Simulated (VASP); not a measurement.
# NiO2 (C2/m) in VASP: notebook

Runs on NiO2. Level: PBE+U. Tasks: single point.

All numbers are computed with VASP 6.6.1; they aren't measurements. Logs are shortened: lines on timing, memory, paths and dates and some standing lists are left out, and cuts for length are marked.

## Step 1: The structure

Symmetry: C2/m, No. 12, monoclinic system. Conventional cell: a = 4.875 Å, b = 2.814 Å, c = 4.802 Å, α = 90.00°, β = 109.55°, γ = 90.00°. Ni (site symmetry 2/m) is surrounded by 6 O at 1.92 to 1.95 Å. O (site symmetry m) is surrounded by 3 Ni at 1.92 to 1.95 Å.

## Step 2: Single point, PBE+U, collinear spin, ferromagnetic start

INCAR

```
SYSTEM = NiO2
ALGO = Fast
EDIFF = 1E-7
ENCUT = 520
GGA = PE
ISIF = 2
ISMEAR = 0
ISPIN = 2
LASPH = .True.
LCHARG = .False.
LDAU = .True.
LDAUJ = 0 0
LDAUL = 2 -1
LDAUPRINT = 1
LDAUTYPE = 2
LDAUU = 6 0
LMAXMIX = 4
LORBIT = 11
LREAL = .False.
LWAVE = .False.
MAGMOM = 1 0 0
NELM = 150
NUPDOWN = 2
PREC = Accurate
SIGMA = 0.05
```

KPOINTS

```
k-points
0
Gamma
  8 8 4
  0 0 0
```

POSCAR

```
NiO2
1.0
    2.4376995600     -1.4070497400      0.0000000000
    2.4376995600      1.4070497400      0.0000000000
   -1.6073197100      0.0000000000      4.5253091800
Ni O
1 2
Direct
    0.0000000000      0.0000000000      0.0000000000
    0.7380000000      0.7380000000      0.2310000000
    0.2620000000      0.2620000000      0.7690000000
```

Potentials or basis: VASP PAW PBE potentials, release 64 (Ni, O).

The run is started by

```bash
cat potpaw_PBE.64/Ni/POTCAR potpaw_PBE.64/O/POTCAR > POTCAR
mpirun -np 1 vasp_std > vasp.out
```

OUTCAR:

```text
SYSTEM = NiO2
   EDIFF = 1E-7
   ENCUT = 520
   GGA = PE
   ISIF = 2
   ISMEAR = 0
   ISPIN = 2
   LASPH = .True.
   LORBIT = 11
   LREAL = .False.
   NELM = 150
   NUPDOWN = 2
   PREC = Accurate

 ion  position               nearest neighbor table
   1  0.000  0.000  0.000-   2 1.92   2 1.92   3 1.92   3 1.92   2 1.95   3 1.95
   2  0.738  0.738  0.231-   1 1.92   1 1.92   1 1.95
   3  0.262  0.262  0.769-   1 1.92   1 1.92   1 1.95

  LATTYP: Found a base centered monoclinic cell.
 ALAT       =     4.8753991200
 B/A-ratio  =     0.5772039193
 C/A-ratio  =     0.9850025755
 COS(beta)  =    -0.3346992427

  Lattice vectors:

 A1 = (   2.4376995600,  -1.4070497400,   0.0000000000)
 A2 = (   2.4376995600,   1.4070497400,   0.0000000000)
 A3 = (  -1.6073197100,   0.0000000000,   4.5253091800)

Analysis of symmetry for initial positions (statically):
=====================================================================
 Subroutine PRICEL returns:
 Original cell was already a primitive cell.

 Routine SETGRP: Setting up the symmetry group for a
 base centered monoclinic supercell.

 Subroutine GETGRP returns: Found  4 space group operations
 (whereof  4 operations were pure point group operations)
 out of a pool of  4 trial point group operations.

The static configuration has the point symmetry C_2h.

Analysis of symmetry for dynamics (positions and initial velocities):
=====================================================================
 Subroutine PRICEL returns:
 Original cell was already a primitive cell.

 Routine SETGRP: Setting up the symmetry group for a
 base centered monoclinic supercell.

 Subroutine GETGRP returns: Found  4 space group operations
 (whereof  4 operations were pure point group operations)
 out of a pool of  4 trial point group operations.

The dynamic configuration has the point symmetry C_2h.
[... 180 lines left out ...]

  o =  0.3647  v =  0.0000  0.0000  0.0000  0.0000  0.0000  0.0000  0.0000  0.0424  0.8039 -0.5932      0.0000  0.0000  0.0000  0.0000  0.0000  0.0000  0.0000  0.0000  0.0000  0.0000
  o =  0.5438  v =  0.0000  0.0000  0.0000  0.0000  0.0000 -0.5655 -0.8247  0.0000  0.0000  0.0000      0.0000  0.0000  0.0000  0.0000  0.0000  0.0000  0.0000  0.0000  0.0000  0.0000
  o =  0.5635  v = -0.5682 -0.8229  0.0000  0.0000  0.0000  0.0000  0.0000  0.0000  0.0000  0.0000      0.0000  0.0000  0.0000  0.0000  0.0000  0.0000  0.0000  0.0000  0.0000  0.0000
  o =  0.9326  v =  0.0000  0.0000  0.0000  0.0000  0.0000 -0.8247  0.5655  0.0000  0.0000  0.0000      0.0000  0.0000  0.0000  0.0000  0.0000  0.0000  0.0000  0.0000  0.0000  0.0000
  o =  0.9500  v =  0.0000  0.0000  0.0000  0.0000  0.0000  0.0000  0.0000 -0.8758  0.3156  0.3652      0.0000  0.0000  0.0000  0.0000  0.0000  0.0000  0.0000  0.0000  0.0000  0.0000
  o =  0.9710  v =  0.0000  0.0000  0.0000  0.0000  0.0000  0.0000  0.0000  0.4808  0.5041  0.7174      0.0000  0.0000  0.0000  0.0000  0.0000  0.0000  0.0000  0.0000  0.0000  0.0000
  o =  0.9894  v =  0.0000  0.0000  0.8202 -0.3844 -0.4237  0.0000  0.0000  0.0000  0.0000  0.0000      0.0000  0.0000  0.0000  0.0000  0.0000  0.0000  0.0000  0.0000  0.0000  0.0000
  o =  0.9910  v = -0.8229  0.5682  0.0000  0.0000  0.0000  0.0000  0.0000  0.0000  0.0000  0.0000      0.0000  0.0000  0.0000  0.0000  0.0000  0.0000  0.0000  0.0000  0.0000  0.0000
  o =  0.9958  v =  0.0000  0.0000  0.5717  0.5233  0.6319  0.0000  0.0000  0.0000  0.0000  0.0000      0.0000  0.0000  0.0000  0.0000  0.0000  0.0000  0.0000  0.0000  0.0000  0.0000
  o =  1.0857  v =  0.0000  0.0000 -0.0212 -0.7605  0.6489  0.0000  0.0000  0.0000  0.0000  0.0000      0.0000  0.0000  0.0000  0.0000  0.0000  0.0000  0.0000  0.0000  0.0000  0.0000

 number of electron      21.9999993 magnetization       1.9999995

 Free energy of the ion-electron system (eV)
  ---------------------------------------------------
  ext. energy  EPLUGINS =         0.00000000
  ---------------------------------------------------
  free energy    TOTEN  =       -12.91621290 eV

  energy without entropy =      -12.91405793  energy(sigma->0) =      -12.91513541

 E-fermi :   1.8785     XC(G=0): -11.0158

 val. band max:        2.9511226399   @ k =   0.0000   0.0000   0.5000
 cond. band min:       1.8847726669   @ k =   0.5000   0.2500   0.0000
 fundamental gap:     -1.0663499730
 Fermi energy:         3.1876050988

 spin component 1

 k-point     1 :       0.0000    0.0000    0.0000
  band No.  band energies     occupation
      1     -16.6379      1.00000
      2     -14.7797      1.00000
      3      -4.3774      1.00000
      4      -4.1223      1.00000
      5      -2.6664      1.00000
      6      -1.7989      1.00000
[... 895 lines left out ...]
      5      -1.2696      1.00000
      6      -0.9619      1.00000
[... 8 lines left out ...]
     15      15.5452      0.00000
     16      18.4395      0.00000

 [... further k-points ...]
[... 5 lines left out ...]
  --------------------------------------------------------------------------------------
  -------------------------------------------------------------------------------------
  Total        2.2474296     -1.8749044     -1.8391651      0.0000000      0.0000000     -2.2095530
  in kB      115.9922057    -96.7657881    -94.9212457      0.0000000      0.0000000   -114.0373499
  external PRESSURE =     -25.2316093 kB  Pullay stress =       0.0000000 kB

 VOLUME and BASIS-vectors are now :
 -----------------------------------------------------------------------------
  energy-cutoff  :      520.00
  volume of cell :       31.04
      direct lattice vectors                 reciprocal lattice vectors
     2.437699560 -1.407049740  0.000000000     0.205111412 -0.355353465  0.072852396
     2.437699560  1.407049740  0.000000000     0.205111412  0.355353465  0.072852396
    -1.607319710  0.000000000  4.525309180     0.000000000  0.000000000  0.220979376

 POSITION                                       TOTAL-FORCE (eV/Angst)
 -----------------------------------------------------------------------------------
      0.00000      0.00000      0.00000         0.000000      0.000000      0.000000
      3.22675      0.00000      1.04535        -1.071107      0.000000     -0.971954
      0.04133      0.00000      3.47996         1.071107      0.000000      0.971954
 -----------------------------------------------------------------------------------
    total drift:                               -0.000000      0.000000     -0.000000

  FREE ENERGIE OF THE ION-ELECTRON SYSTEM (eV)
  ---------------------------------------------------
  free  energy   TOTEN  =       -12.9162128982 eV

  energy  without entropy=      -12.9140579266  energy(sigma->0) =      -12.91513541

 total charge

# of ion       s       p       d       tot
------------------------------------------
    1        0.448   0.633   8.351   9.431
    2        1.595   3.260   0.000   4.855
    3        1.595   3.260   0.000   4.855
--------------------------------------------------
tot          3.637   7.153   8.351  19.141

 magnetization (x)

# of ion       s       p       d       tot
------------------------------------------
    1       -0.012   0.023   0.861   0.872
    2        0.011   0.484   0.000   0.495
    3        0.011   0.484   0.000   0.495
--------------------------------------------------
tot          0.010   0.990   0.861   1.861
```

It took 88 s on 1 thread of Intel Xeon Platinum 8488C (Sapphire Rapids), shared host; peak memory 0.2 GiB.

What came out:

* Free energy: -12.9162 eV
* Pressure: -2.5 GPa
* Largest force: 1.446 eV/Å
* Net moment: 2.00 μB per cell
* Site moments: Ni +0.87; O +0.49 μB
* Valence electrons inside the program's atomic spheres: Ni 9.43; O 4.86

Forces on the atoms (eV/Å):
```
Ni   0.000  0.000  0.000
O   -1.071  0.000 -0.972
O    1.071  0.000  0.972
```

Stress tensor (GPa, compression positive):
```
 11.60   0.00 -11.40
  0.00  -9.68   0.00
-11.40   0.00  -9.49
```

Eigenvalues of the final occupation matrices:
```tsv
site	spin	trace	eigenvalues
site 1 d	1	4.63	0.56 0.99 0.99 1.00 1.09
site 1 d	2	3.76	0.36 0.54 0.93 0.95 0.97
```

Caveat: the total moment is fixed, so each spin has its own Fermi level; a cell with one magnetic atom can't hold antiferromagnetic order, which such compounds often take; forces of over 1 eV/Å show positions far from the minimum, so gaps and moduli don't describe the material at rest.

## Step 3: Single point, PBE+U, collinear spin, ferromagnetic start

INCAR

```
SYSTEM = NiO2
PREC = Accurate
ENCUT = 520
EDIFF = 1E-7
ISMEAR = 0
SIGMA = 0.05
LREAL = .FALSE.
LASPH = .TRUE.
NELM = 120
ALGO = Normal
ISIF = 2
LWAVE = .FALSE.
LCHARG = .TRUE.
ISPIN = 2
MAGMOM = 1 0 0
LORBIT = 11
LMAXMIX = 4
LDAU = .TRUE.
LDAUTYPE = 2
LDAUL = 2 -1
LDAUU = 8 0
LDAUJ = 0 0
LDAUPRINT = 1
GGA = PE
LELF = .TRUE.
LVHAR = .TRUE.
```

KPOINTS

```
regular mesh
0
G
  8 8 4
  0 0 0
```

POSCAR is that of step 2.

Potentials or basis: VASP PAW PBE potentials, release 64 (Ni, O).

The run is started by

```bash
cat potpaw_PBE.64/Ni/POTCAR potpaw_PBE.64/O/POTCAR > POTCAR
mpirun -np 1 vasp_std > vasp.out
```

It took 66 s on 1 thread of Intel Xeon Platinum 8488C (Sapphire Rapids), shared host; peak memory 0.21 GiB.

Results (log left out):

```
Free energy                                           : -13.1825 eV
Pressure                                              : -4.6 GPa
Largest force                                         : 1.272 eV/Å
Band gap on the k mesh                                : none (metal or under the smearing width)
Net moment                                            : 0.00 μB per cell
Site moments                                          : Ni +1.17; O -0.50 μB
Valence electrons inside the program's atomic spheres : Ni 9.41; O 4.86
```

Forces on the atoms (eV/Å):
```
Ni   0.000  0.000  0.000
O    0.160  0.000 -1.262
O   -0.160  0.000  1.262
```

Stress tensor (GPa, compression positive):
```
 -1.60   0.00   1.72
  0.00  -0.69   0.00
  1.72   0.00 -11.44
```

Levels at points of the mesh, in eV from the Fermi level:
Spin up:
```csv
k point,band 8,band 9,band 10,band 11,band 12,band 13,band 14,band 15
"(0.00, 0.00, 0.00)",-2.49,-0.30,-0.21,0.24,0.95,1.06,7.63,11.21
"(0.50, 0.00, 0.00)",-3.70,-2.92,-1.60,-1.50,0.36,0.78,12.60,12.96
"(0.50, 0.50, 0.00)",-4.12,-3.20,-1.78,-1.07,1.00,1.06,11.56,12.07
"(0.00, 0.00, 0.50)",-1.57,-1.55,-0.41,-0.30,1.01,1.15,9.44,10.49
"(0.50, 0.00, 0.50)",-4.09,-3.28,-1.75,-1.11,0.96,1.06,11.62,12.06
"(0.50, 0.50, 0.50)",-3.80,-2.85,-1.58,-1.36,0.24,0.85,12.63,12.87
```
Spin down:
| k point | band 8 | band 9 | band 10 | band 11 | band 12 | band 13 | band 14 | band 15 |
| --- | --- | --- | --- | --- | --- | --- | --- | --- |
| (0.00, 0.00, 0.00) | -2.57 | -1.11 | -1.06 | -0.99 | 3.48 | 3.48 | 7.39 | 11.11 |
| (0.50, 0.00, 0.00) | -2.75 | -2.56 | -2.28 | -2.21 | 3.25 | 3.51 | 12.36 | 12.97 |
| (0.50, 0.50, 0.00) | -2.81 | -2.48 | -2.06 | -1.85 | 3.52 | 3.60 | 11.41 | 12.16 |
| (0.00, 0.00, 0.50) | -2.51 | -2.05 | -1.21 | -1.14 | 3.49 | 3.52 | 9.10 | 10.16 |
| (0.50, 0.00, 0.50) | -2.63 | -2.47 | -2.10 | -1.95 | 3.44 | 3.61 | 11.48 | 12.16 |
| (0.50, 0.50, 0.50) | -2.93 | -2.37 | -2.29 | -2.24 | 3.33 | 3.50 | 12.39 | 12.88 |

Eigenvalues of the final occupation matrices:
| site | spin | trace | eigenvalues |
| --- | --- | --- | --- |
| site 1 d | 1 | 4.72 | 0.86 0.87 0.99 1.00 1.00 |
| site 1 d | 2 | 3.60 | 0.29 0.31 1.00 1.00 1.00 |

Caveat: forces of over 1 eV/Å show positions far from the minimum, so gaps and moduli don't describe the material at rest.
